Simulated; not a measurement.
## Si: the change of energy above lowest point with volume scale

Results calculated with an electronic-structure code, not measured. Free energy against uniform scaling of the volume at fixed shape and fractions; periodic cell, basis, potentials, k mesh and filling as listed.

The cell before it is scaled or strained (space group P6_3/mmc, No. 194):
```
CELL_PARAMETERS angstrom
2.44400 0.00000 0.00000
-1.22200 2.11660 0.00000
0.00000 0.00000 4.15200
ATOMIC_POSITIONS crystal
Si 0.33333 0.66667 0.25000
Si 0.66667 0.33333 0.75000
```

Settings of every row: functional PBE; dispersion none; potentials PAW; wave cutoff 420 eV; density cutoff 1680 eV; k mesh 13x13x7; k shift 0x0x0; occupations cold; smearing width 0.1 eV; spin none.

Limits: coarse k mesh, up to 40 meV an atom off; minimum outside the range.

```
row  volume scale  V (Å³/atom)  energy above lowest point (meV/atom)
  1          0.94       10.095                                 405.5
  2          0.96        10.31                                 317.3
  3          0.98       10.524                                     ?
  4             1       10.739                                 167.9
  5          1.02       10.954                                 105.1
  6          1.04       11.169                                  49.4
  7          1.06       11.383                                     0
```

Question: what energy above lowest point should row 3 give?

Worked fit of energy above lowest point. Take u = (V_r/V)^(2/3) − 1 with V_r = 10.847 Å³ an atom, which is twice the finite (Eulerian) strain; such expansions in the strain, on which the Birch-Murnaghan equation of state is built, carry the rest volume and the bulk modulus. The shown rows have u = 0.04906, 0.03443, 0.00669, -0.00652, -0.01931, -0.03164. Least squares give energy above lowest point = 135.47 + 4758.8 × u + 15180 × u² meV/atom; a straight line predicts inner rows, each left out in turn, worse (root mean square 9.6 against 0.14 meV/atom). The rows lie off it by 0.0, 0.0, -0.1, 0.0, 0.2, -0.1. The withheld row has u = 0.02036, so the fit gives 135.47 + 4758.8 × (0.02036) + 15180 × (0.02036)² = 238.7 meV/atom.

The calculation gave 238.3 meV/atom. The fit lies 0.4 meV/atom (0.099 % of the column's range) above it; its largest miss of a shown row is 0.2 meV/atom.

Time and hardware: 7 timed runs behind this (inputs of 2 atoms) needed 0.64 to 1.4 s of wall time each (median 0.87 s), on one thread of Intel Xeon at 2.3 GHz. The hosts were shared, and the program was a development build.
